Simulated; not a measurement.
# CrSe2 (C2/m): energy against the cell's spin moment

The geometry is a structure from the Materials Project, held fixed and not relaxed.

Common settings: LDA, 11×11×3 k mesh, Fermi–Dirac smearing of 0.1 eV. PAW means the program on its default frozen-core files; LAPW is all-electron LAPW. Site moments are integrated in spheres about the atoms, whose radii differ between the methods.

The first input and its command:

```yaml
crystal:
  lattice:
    - [2.9961682516, -1.72888699, 0.0]
    - [2.9961682516, 1.72888699, 0.0]
    - [-0.9536958509, 0.0, 11.7376397644]
  atoms:
    - { symbol: Cr, position: [0.0, 0.0, 0.0], spin: 3.0 }
    - { symbol: Se, position: [0.68672526, 0.68672526, 0.12704565] }
    - { symbol: Se, position: [0.31327474, 0.31327474, 0.87295435] }
magnetization:
  spin_polarized: true
kpoints:
  mp_grid: { grid: [11, 11, 3] }
scf:
  occupations: { method: fermi_dirac, width: 0.1 }
  lower_state_search: "off"
hamiltonian:
  xc: lda
  pseudopotentials: { kind: paw }
output:
  forces: true
  stress: true
  eigenvalues: true
  populations: true
  dos: { projected: true, de: 0.1, e_range: [-8, 5] }
  write_density: true
  write_potential: true
  elf: true
  volumetric_format: npy
```

Command: `dft run input.yaml --threads 2 --pin off --max-ram 6144MiB --backend cpu --events-out ev --progress --plain --runs-dir out`

The input for «total moment held at 1.81 μB» by PAW differs from it in these lines, output keys apart:

```diff
-    - { symbol: Cr, position: [0.0, 0.0, 0.0], spin: 3.0 }
+    - { symbol: Cr, position: [0.0, 0.0, 0.0], spin: 1.81 }
+  initial_magnetization: 1.81
+  spin_locking: { lock_magnetization: hard }
```

The input for «total moment held at 2.34 μB» by LAPW differs from it in these lines, output keys apart:

```diff
-    - { symbol: Cr, position: [0.0, 0.0, 0.0], spin: 3.0 }
+    - { symbol: Cr, position: [0.0, 0.0, 0.0], spin: 2.34 }
+  initial_magnetization: 2.34
+  spin_locking: { lock_magnetization: hard }
-  pseudopotentials: { kind: paw }
+  pseudopotentials: { kind: all_electron, lapw: { basis_error: 0.001 } }
```

The total moment M of the cell is held by giving each spin its own Fermi level. Half their difference over μB is the field that would hold M, so μB·B = dF/dM. Energies count from each method's free run. The held moment starts on the atoms that carry the free run's moments.

The free PAW run: Site moments (μB): Cr1 2.26, Se2 -0.13, Se3 -0.13. Cell moment 2.12 μB.

```tsv
M (μB/cell)	ΔF PAW (meV/cell)	ΔF LAPW (meV/cell)	B, PAW (T)	largest site moment, PAW (μB)	pressure, PAW (GPa)
0.00	+305.7	+306.8	–	0.00	-6.0
0.53	+277.6	–	-1715	0.65	-5.8
1.06	+204.0	–	-3066	1.25	-5.2
1.49	+116.5	–	-3861	1.70	?
1.81	+45.2	+45.5	-3630	2.01	-4.0
2.34	+28.0	+28.0	+3748	2.35	-3.2
2.55	+89.4	–	+6233	2.42	-3.0
2.87	+227.6	–	+8547	2.51	?
```

Question: Fill in "pressure, PAW (GPa)" for the row "2.87".

Answer: -2.6.

Question: Fill in "pressure, PAW (GPa)" for the row "1.49".

Answer: -4.5.

Against an unpolarised PAW run, spin polarisation gains 101.9 meV per atom; the pressure goes from -6.0 to -3.4 GPa, the usual magnetovolume effect: the magnetic state wants the larger volume.

Question: Fit ΔF = E₀ + a₂M² + a₄M⁴ to the PAW points up to M = 2.55 μB, leaving out M = 2.34. What does the fit give, and how well does it predict the point left out?

Answer: E₀ = +312.1 meV, a₂ = -121.08 meV/μB², a₄ = +13.305 meV/μB⁴, with a worst miss of 13.0 meV. At M = 2.34 it gives +48.0 meV against the computed +28.0. Since a₂ < 0 the minimum lies at M₀ = √(−a₂/2a₄) = 2.13 μB, against 2.12 μB from the free run.

Separate runs put a uniform field on the spins (g = 2):

```csv
field (T),M PAW (μB/cell),M LAPW (μB/cell)
500,2.140,2.140
1000,2.157,–
```

The rows needn't lie on one branch: at M = 0 the run is unmagnetised, so slopes across such rows needn't follow B.

The PAW files were made with PBE; the program remakes their cores once for the run's functional and then keeps them frozen. The runs typed with the search for lower states off end where their start leads. The magnetic state is the one that this cell and start allow. It needn't be the compound's measured order, which may need a larger cell or be absent.

Timing: 17 timed runs behind this (inputs of 3 atoms) took 8.3 s to 1.9 min of wall time each (median 31 s), on 2 threads of Arm Neoverse V2. The hosts were shared, and the program was a development build.
